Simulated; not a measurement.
# Polymorphs of Hf2Rh

These are results of DFT PBE, scalar-relativistic, plane waves, PAW, not measurements. All cells share a 420 eV cutoff and Γ-centred k meshes spaced at most 0.3 Å⁻¹ (0.19 for metals, 2π included).

These are static lattice energies at zero pressure. Only the structures computed here compete, so a lower one can exist. For metals, differences of a few meV/atom aren't resolved. Spin–orbit coupling is left out. No run is spin-polarised.

```csv
#,started from,space group,atoms,V (Å³/atom),ΔE (meV/atom),gap on mesh (eV)
1,database cell,Fd-3m (No. 227),24,19.7,0,0.00
2,fluorite type,Fm-3m (No. 225),3,21.8,231,0.00
```

The lowest structure: Space group Fd-3m (No. 227), cubic, a = 12.363 Å. Hf on Wyckoff site d (4 atoms of the primitive cell) has 6 Rh at 2.78 Å and 6 Hf at 3.20 Å; Hf on Wyckoff site f (12 atoms of the primitive cell) is coordinated by 2 Rh at 2.71 Å, 2 Rh at 3.17 Å and 10 Hf at 3.20–3.29 Å; around Rh lie 6 Hf at 2.71–2.78 Å, 3 Hf at 3.17 Å and 3 Rh at 3.38 Å. Its energy against the elements is -0.59 eV/atom. The zero of energy is the lowest elemental structures computed at the same level; no fitted shifts are applied.

```cif
data_structure
_symmetry_space_group_name_H-M 'Fd-3m:1'
_symmetry_Int_Tables_number 227
_cell_length_a 12.3632
_cell_length_b 12.3632
_cell_length_c 12.3632
_cell_angle_alpha 90.000
_cell_angle_beta 90.000
_cell_angle_gamma 90.000
_cell_volume 1889.72
loop_
_atom_site_label
_atom_site_type_symbol
_atom_site_symmetry_multiplicity
_atom_site_Wyckoff_symbol
_atom_site_fract_x
_atom_site_fract_y
_atom_site_fract_z
_atom_site_occupancy
Hf1 Hf 16 d 0.12500 0.87500 0.37500 1
Hf2 Hf 48 f 0.50000 0.00000 0.31390 1
Rh1 Rh 32 e 0.40344 0.09656 0.09656 1
```

The second: Space group Fm-3m (No. 225), cubic, a = 6.395 Å. Hf is coordinated by 4 Rh at 2.77 Å and 6 Hf at 3.20 Å; Rh has 8 Hf at 2.77 Å.

Cost: 6 of the runs behind this took 2.7 s to 3.4 min of wall time each (median 15 s), on 1 to 8 threads of various Arm Neoverse and Intel Xeon processors (where recorded). Launch command of the longest: `dft run input.yaml --threads 4 --pin off --max-ram 10240MiB --backend cpu --events-out ev --progress --plain --runs-dir out`. Some hosts were shared, so the times are rough. The program was a development build.
